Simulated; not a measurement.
Runs of the program on HfTe2. Symmetry: P-3m1, No. 164, trigonal system. The conventional cell has a = 3.992 Å, b = 3.992 Å, c = 7.032 Å, α = 90.00°, β = 90.00°, γ = 120.00°. Around Hf (site symmetry -3m) lie 6 Te at 2.89 Å. Te (site symmetry 3m) is surrounded by 3 Hf at 2.89 Å. The cell is a database's computed one.

| share of exact exchange | gap on the mesh (eV) | pressure (GPa) | largest force (eV/Å) |
| --- | --- | --- | --- |
| 0.25 | - | 0.6 | 0.02 |
| 0.5 | 0.75 | 0.4 | (a) |
| 0.3 | - | 0.7 | (b) |
| 0.4 | 0.47 | 0.6 | 0.12 |

Alike in all rows: task single point; level HSE06 form with a typed share of exact exchange; potentials or basis built-in PAW; no spin polarisation; cell as given; k mesh 4 × 4 × 2; cutoff (eV) 420; smearing fermi-dirac 0.05 eV; the mesh is coarse, so values aren't converged.

Task: Estimate the missing entries.

Result: (a) 0.18; (b) 0.04.

Caveats: all runs use coarse meshes; the PAW data sets come from PBE, with cores solved anew for the run's functional, which leaves a small shift of forces and pressure; the thresholds are loose for stress; spin-orbit coupling is left out, which moves the levels of the heavy elements (some runs).

A k mesh can miss the band edges, and the runs leave out spin-orbit coupling on Hf, Te.

Time and hardware: 4 timed runs behind this (inputs of 3 atoms) took 21 to 24 s of wall time each, on 2 threads of Arm Neoverse V2. Launch command: `dft run input.yaml --threads 2 --pin off --max-ram 5632MiB --backend cpu --events-out ev --progress --plain --runs-dir out`. The hosts were shared with other jobs. The program was a development build.
